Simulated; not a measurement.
**GaP: S on a P site**

All numbers below come from DFT PBE, scalar-relativistic, plane waves, PAW. Run with 420 eV cutoff, 2×2×2 k-mesh, shifted by half a step, Gaussian smearing of 0.01 eV, collinear spin in charge 0 alone.

Host crystal, relaxed:

```
CELL_PARAMETERS angstrom
3.88110 0.00000 0.00000
-1.94055 3.36113 0.00000
0.00000 0.00000 6.39383
ATOMIC_POSITIONS crystal
Ga 0.66667 0.33333 0.49995
Ga 0.33333 0.66667 0.99995
P 0.66667 0.33333 0.87405
P 0.33333 0.66667 0.37405
```

Supercell of 36 atoms, rows in host cell vectors: -1 -2 1; 2 1 1; -1 1 1. Atoms relax at the host's cell from a start displaced at random by 0.05 Å near the defect, so other minima may exist. The cell is small, so energies carry finite-size errors of tenths of an eV. The host's Kohn–Sham gap is 1.29 eV. Atoms are taken from and returned to the elements' standard states. Charged cells are corrected for image charges with the computed static dielectric tensor (mean 12.4) and aligned with the host's potential at far atoms (alignment terms reach 0.11 eV; the program doubts the alignment in some charges, where it is up to 0.11 eV). No band-filling term is added, and the Fermi level counts from the host's valence band top.

Defect: S on a P site at (0.667, 0.333, 0.874) of the host cell.

Q: What is the formation energy of the neutral defect?

A: 0.63 eV.

Q: Does the neutral defect carry a moment, and how do its surroundings relax?

A: It changes the cell's moment by 0.50 μB (a fraction, from partly filled bands). The nearest neighbours before are 3 Ga at 2.38 Å, 1 Ga at 2.39 Å; after relaxation the atoms near the site are 3 Ga at 2.46 Å, 1 Ga at 2.49 Å; the largest move is 0.09 Å.

Q: Charges +1, 0, -1 were computed. Which is stable where in the gap?

A: Among the charges computed the stable one is +1 at the valence band top and stays so across the gap. In charge 0, -1 the extra carrier would gain by moving to a band edge of the host, so it isn't bound in the gap. In charge 0, -1 the cell has partly filled bands: a level of the defect may be part filled, the carrier may sit in the host's bands, or levels may cross between the k points, so transitions that involve it are doubtful. Levels between neighbouring charges: (+1/0) 1.30 eV, (0/-1) 1.67 eV.

Run times: 7 of the runs behind this (inputs of 4 to 36 atoms) took 5.6 s to 8.5 min of wall time each (median 28 s), on 1 to 10 threads of Arm Neoverse V1 or Intel Xeon Platinum 8259CL (Skylake/Cascade Lake), where recorded. For example: PBE single point, 12 s on 4 threads; PBE relaxation (3 runs), 73 s to 8.5 min each on 4 threads. Launch command of the longest: `dft run input.yaml --threads 4 --pin off --max-ram 10240MiB --backend cpu --events-out ev --progress --plain --runs-dir out`. The times give a sense of scale, and aren't a controlled comparison. Some machines were shared with other jobs. The program was a development build.
